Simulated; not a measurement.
**What a change of settings does to a run on Cs**

Structure from Materials Project entry mp-11832 (possibly hypothetical), not relaxed further.

First run: DFT, r2SCAN, all-electron LAPW, scalar-relativistic.

Command: `dft run input.yaml --threads 1 --pin off --max-ram 2048MiB --backend cpu --events-out ev --progress --plain --runs-dir out` The run took 6.2 s on 1 thread of Arm Neoverse V2, with other jobs on the host, peak memory 0.33 GiB.

```yaml
crystal:
  lattice:
    - [5.5663060538, 0.0, 0.0]
    - [-2.7831530269, 4.8205624479, 0.0]
    - [0.0, 0.0, 9.25847896]
  atoms:
    - { symbol: Cs, position: [0.3333333333, 0.6666666667, 0.25] }
    - { symbol: Cs, position: [0.6666666667, 0.3333333333, 0.75] }
kpoints:
  mp_grid: { grid: [7, 7, 4] }
  band_path:
    path:
      - [0.0, 0.0, 0.0]
      - [0.5, 0.0, 0.0]
      - [0.3333333333, 0.3333333333, 0.0]
      - [0.0, 0.0, 0.0]
      - [0.0, 0.0, 0.5]
      - [0.5, 0.0, 0.5]
      - [0.3333333333, 0.3333333333, 0.5]
      - [0.0, 0.0, 0.5]
      - [0.5, 0.0, 0.5]
    npoints: 5
scf:
  occupations: { method: fermi_dirac, width: 0.05 }
hamiltonian:
  xc: r2scan
  pseudopotentials: { kind: all_electron, lapw: { basis_error: 0.0005 } }
output:
  forces: true
  stress: true
  eigenvalues: true
```

Result: converged; pressure 0.00 GPa; no gap on the k mesh; 9 SCF iterations.

No spin–orbit coupling, which matters for the heavy atoms here.

A second input differs as follows:

```diff
@@ -23,6 +23,7 @@
 scf:
   occupations: { method: fermi_dirac, width: 0.05 }
+  max_iter: 60
 hamiltonian:
-  xc: r2scan
+  xc: lda+u
   pseudopotentials: { kind: all_electron, lapw: { basis_error: 0.0005 } }
 output:
```

What is wrong with it, and what does the program do?

The fault is an unknown functional. The run refused before any iteration. The log ends:
```
Error: YAML parse error: error: line 27 column 7: hamiltonian.xc: unknown variant `lda+u`, expected one of `lda`, `lda-pw`, `pw92`, `pbe`, `pbesol`, `rpbe`, `revpbe`, `blyp`, `pbe0`, `revpbe0`, `b3lyp`, `b3lyp5`, `hse06`, `wpbeh`, `hiss`, `lc_wpbe`, `cam_b3lyp`, `hf`, `r2scan`, `r2scanh`, `r2scan0`, `r2scan50`
  --> <input>:27:7
   |
25 |   max_iter: 60
26 | hamiltonian:
27 |   xc: lda+u
   |       ^ hamiltonian.xc: unknown variant `lda+u`, expected one of `lda`, `lda-pw`, `pw92`, `pbe`, `pbesol`, `rpbe`, `revpbe`, `blyp`, `pbe0`, `revpbe0`, `b3lyp`, `b3lyp5`, `hse06`, `wpbeh`, `hiss`, `lc_wpbe`, `cam_b3lyp`, `hf`, `r2scan`, `r2scanh`, `r2scan0`, `r2scan50`
28 |   pseudopotentials: { kind: all_electron, lapw: { basis_error: 0.0005 }…
29 | output:
   |
```
